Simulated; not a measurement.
## What moves the field gradients of Ba3MgTa2O9?

Cell of run 1: a computed structure from the Materials Project (it need not be an observed phase), taken as it stands.

```cif
data_Ba3MgTa2O9
_symmetry_space_group_name_H-M 'P-3m1'
_symmetry_Int_Tables_number 164
_cell_length_a 5.8434
_cell_length_b 5.8434
_cell_length_c 7.1787
_cell_angle_alpha 90.000
_cell_angle_beta 90.000
_cell_angle_gamma 120.000
loop_
_atom_site_label
_atom_site_type_symbol
_atom_site_symmetry_multiplicity
_atom_site_Wyckoff_symbol
_atom_site_fract_x
_atom_site_fract_y
_atom_site_fract_z
Ba1 Ba 2 d 0.3333 0.6667 0.6641
Ba2 Ba 1 a 0.0000 0.0000 0.0000
Mg Mg 1 b 0.0000 0.0000 0.5000
Ta Ta 2 d 0.3333 0.6667 0.1768
O7 O 6 i 0.8279 0.1721 0.6754
O13 O 3 e 0.5000 0.0000 0.0000
```

One atom of each set is listed.

Relaxed positions (PBE, cell held):

Ba1 (0.3333, 0.6667, 0.6647)
Ba2 (0.0000, 0.0000, 0.0000)
Mg (0.0000, 0.0000, 0.5000)
Ta (0.3333, 0.6667, 0.1770)
O7 (0.8276, 0.1724, 0.6758)
O13 (0.5000, 0.0000, 0.0000)

All runs are DFT with the program (plane waves and PAW, scalar-relativistic unless spin–orbit coupling is named, Γ-centred meshes, Fermi–Dirac smearing where given) in this cell.

Run 1: PBE, atoms as given; 420 eV, 5×5×3 k-points, smearing 0.02 eV.
Run 2: PBE, atoms relaxed; 420 eV, 5×5×3 k-points, smearing 0.02 eV.
Run 3: r2SCAN, at the relaxed atoms; 500 eV, 5×5×3 k-points, smearing 0.02 eV.

```
run  Ba1 V_zz (η)  Ba2 V_zz (η)  Ta V_zz (η)  O7 V_zz (η)  O13 V_zz (η)
  1   0.55 (0.00)  -0.66 (0.00)  3.19 (0.00)  0.60 (0.17)   2.45 (0.04)
  2             ?             ?            ?            ?             ?
  3   0.57 (0.00)  -0.59 (0.00)  3.25 (0.00)  0.77 (0.09)   2.69 (0.05)
```

V_zz in 10²¹ V/m²; 5 of the 6 sets of like atoms are followed.

(1) Estimate the row of run 2.

Answers

(1) Ba1: 0.48 (0.00); Ba2: -0.50 (0.00); Ta: 3.34 (0.00); O7: 0.59 (0.19); O13: 2.44 (0.05). It lies nearest to run 1, from whose tensors on these sites it differs by 0.16 at most (largest principal value of the difference, on Ba2). Taken one at a time, the functional (r2SCAN with its higher cutoff) moves the tensors on these sites by up to 0.26 (largest principal value of the change, on O13), the positions of the atoms (as given or relaxed) by 0.16 (Ba2).

Without spin–orbit coupling the gradients at and beside Ta can be off by some per cent, at some sites by more. With these PAW files V_zz is typically within 2 to 3 % of all-electron values, but misses above 10 % occur on Ta. In run 3 the atoms aren't at the calculated equilibrium (largest force 0.28 eV/Å).

Cost: 3 timed runs behind this (inputs of 15 atoms) took 18 to 45 s of wall time each, on one thread of Arm Neoverse V2. Launch command: `dft run input.yaml --threads 1 --pin off --max-ram 2560MiB --backend cpu --events-out ev --progress --plain --runs-dir out`. The hosts were shared, and the program was a development build.
